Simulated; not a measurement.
# Mg3BH3O6: a run for the field gradients

```yaml
crystal:
  lattice:
    - [8.924, 0.0, 0.0]
    - [-4.462, 7.7284107034, 0.0]
    - [0.0, 0.0, 3.116]
  atoms:
    - { symbol: Mg, position: [0.3721, 0.3395, 0.25] }
    - { symbol: Mg, position: [0.0326, 0.3721, 0.75] }
    - { symbol: Mg, position: [0.6605, 0.0326, 0.25] }
    - { symbol: Mg, position: [0.6279, 0.6605, 0.75] }
    - { symbol: Mg, position: [0.9674, 0.6279, 0.25] }
    - { symbol: Mg, position: [0.3395, 0.9674, 0.75] }
    - { symbol: B, position: [0.3333333333, 0.6666666667, 0.25] }
    - { symbol: B, position: [0.6666666667, 0.3333333333, 0.75] }
    - { symbol: H, position: [0.9, 0.81, 0.25] }
    - { symbol: H, position: [0.09, 0.9, 0.75] }
    - { symbol: H, position: [0.19, 0.09, 0.25] }
    - { symbol: H, position: [0.1, 0.19, 0.75] }
    - { symbol: H, position: [0.91, 0.1, 0.25] }
    - { symbol: H, position: [0.81, 0.91, 0.75] }
    - { symbol: O, position: [0.7924, 0.7053, 0.25] }
    - { symbol: O, position: [0.0871, 0.7924, 0.75] }
    - { symbol: O, position: [0.2947, 0.0871, 0.25] }
    - { symbol: O, position: [0.2076, 0.2947, 0.75] }
    - { symbol: O, position: [0.9129, 0.2076, 0.25] }
    - { symbol: O, position: [0.7053, 0.9129, 0.75] }
    - { symbol: O, position: [0.4462, 0.602, 0.25] }
    - { symbol: O, position: [0.8442, 0.4462, 0.75] }
    - { symbol: O, position: [0.398, 0.8442, 0.25] }
    - { symbol: O, position: [0.5538, 0.398, 0.75] }
    - { symbol: O, position: [0.1558, 0.5538, 0.25] }
    - { symbol: O, position: [0.602, 0.1558, 0.75] }
kpoints:
  mp_grid: { grid: [3, 3, 7] }
scf:
  occupations: { method: fermi_dirac, width: 0.3 }
  n_extra_bands: 0
  max_iter: 75
hamiltonian:
  xc: pbe
  pseudopotentials: { kind: paw }
output:
  forces: true
  stress: true
  populations: true
  efg:
    quadrupole_moments_barn: { Mg: 0.1994, B: 0.04059, H: 0.00285783, O: -0.02558 }
    contact_densities: true
```

```sh
dft run input.yaml --threads 1 --pin off --max-ram 2560MiB --backend cpu --events-out ev --progress --plain --runs-dir out
```

**Question.** What happens when this input is run?

**Answer.** The input was rejected before any iteration. The input holds no extra empty bands under a smearing of 0.3 eV. The program says:

```
Error: inconsistent input (scf.n_extra_bands, scf.occupations.method): n_bands = 72 leaves no empty band above the 72 bands per channel that the deck's 144 electrons occupy, and the occupations search for the Fermi level (a smearing at a finite width, or tetrahedra): a level found among occupied bands alone can fill a metal as an insulator; raise scf.n_extra_bands until at least 73 bands are solved (omitted, it auto-derives to 104) (see scf.n_extra_bands in the input reference)
```

Against a sound input the change was `scf.n_extra_bands`: not typed → 0; `scf.occupations`: {method: fermi_dirac, width: 0.02} → {method: fermi_dirac, width: 0.3}; `scf.max_iter`: not typed → 75.

With the sound settings the run converges and gives V_zz (10²¹ V/m²) Mg 0.70 (η 0.45), B 2.70 (η 0.00), H 5.10 (η 0.05), O15 14.62 (η 0.05), O21 -6.76 (η 0.87); a site carries the number of its first atom in the input. At this cell the PBE pressure is 10 GPa, so with PBE the cell would grow if it were relaxed. The entry's cell may itself be off. The largest force is 1.3 eV/Å, so the atoms aren't at the calculated equilibrium and relaxing them would move these values.
